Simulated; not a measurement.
**Vacancy on the Ba site of BaPtSb**

Computed with an electronic-structure code (plane waves, PAW, 420 eV cutoff): PBEsol, scalar-relativistic, no spin polarisation, Γ-centred 2×2×2 mesh, 0.05 eV Gaussian smearing; PAW files: the program's generated set soft_2.

The chain of runs began from a structure of the Materials Project database, expanded in volume; all values here are this work's own. Such entries can be computed or ordered models and not known phases.

One Ba atom is removed from a 2×2×2 supercell (24 sites) at the volume of the relaxed crystal; the cell stays neutral and its atoms are relaxed. The perfect supercell:

```
CELL_PARAMETERS angstrom
9.14333 0.00000 0.00000
-4.57167 7.91836 0.00000
0.00000 0.00000 9.46760
ATOMIC_POSITIONS crystal
Ba 0.00000 0.00000 0.00000
Pt 0.16667 0.33333 0.25000
Sb 0.33333 0.16667 0.25000
Ba 0.00000 0.00000 0.50000
Pt 0.16667 0.33333 0.75000
Sb 0.33333 0.16667 0.75000
Ba 0.00000 0.50000 0.00000
Pt 0.16667 0.83333 0.25000
Sb 0.33333 0.66667 0.25000
Ba 0.00000 0.50000 0.50000
Pt 0.16667 0.83333 0.75000
Sb 0.33333 0.66667 0.75000
Ba 0.50000 0.00000 0.00000
Pt 0.66667 0.33333 0.25000
Sb 0.83333 0.16667 0.25000
Ba 0.50000 0.00000 0.50000
Pt 0.66667 0.33333 0.75000
Sb 0.83333 0.16667 0.75000
Ba 0.50000 0.50000 0.00000
Pt 0.66667 0.83333 0.25000
Sb 0.83333 0.66667 0.25000
Ba 0.50000 0.50000 0.50000
Pt 0.66667 0.83333 0.75000
Sb 0.83333 0.66667 0.75000
```

Question: What does it cost to form the vacancy, with the atom put into elemental Ba in its standard state?

Answer: 3.90 eV. So small a cell and so coarse a mesh can leave errors of tenths of an eV, and no charge states or corrections are included. The vacancy's nearest images are 9.1 Å away.

The relaxed cell with the vacancy (pressure -1.3 GPa against -0.1 GPa without it; gap zero (metallic) against 0.14 eV (close to the smearing width)):

```
CELL_PARAMETERS angstrom
9.14333 0.00000 0.00000
-4.57167 7.91836 0.00000
0.00000 0.00000 9.46760
ATOMIC_POSITIONS crystal
Ba 0.99488 0.98976 0.00000
Pt 0.16667 0.33333 0.24255
Sb 0.33542 0.16458 0.23440
Ba 0.00354 0.00709 0.50000
Pt 0.16667 0.33333 0.75745
Sb 0.33542 0.16458 0.76560
Ba 0.99488 0.50512 0.00000
Pt 0.16696 0.83348 0.25798
Sb 0.33542 0.67083 0.23440
Ba 0.00354 0.49646 0.50000
Pt 0.16696 0.83348 0.74202
Sb 0.33542 0.67083 0.76560
Pt 0.66652 0.33304 0.25798
Sb 0.82917 0.16458 0.23440
Ba 0.50000 0.00000 0.50000
Pt 0.66652 0.33304 0.74202
Sb 0.82917 0.16458 0.76560
Ba 0.51024 0.50512 0.00000
Pt 0.66652 0.83348 0.25798
Sb 0.83333 0.66667 0.26051
Ba 0.49291 0.49646 0.50000
Pt 0.66652 0.83348 0.74202
Sb 0.83333 0.66667 0.73949
```

A hop into the vacancy was tried too, but its band gave no sound barrier (unconverged, held by symmetry or too near the vacancy's images), so it is left out.

For elements this heavy, spin–orbit coupling would shift levels and gaps; it isn't included here. The k-mesh is coarse, so small energy differences aren't converged.

Time and hardware: 3 timed runs behind this (inputs of 23 to 24 atoms) needed 12 s to 8.5 min of wall time each, on 8 threads (processor not recorded). Among them: PBEsol single point (24 atoms), 12 s; PBEsol relaxation (23 atoms), 56 s. Launch command: `dft run input.yaml --threads 8 --pin off --max-ram 12288MiB --backend cpu --events-out ev --progress --plain --runs-dir out`. Each time covers all that its run computed. The program was a development build.
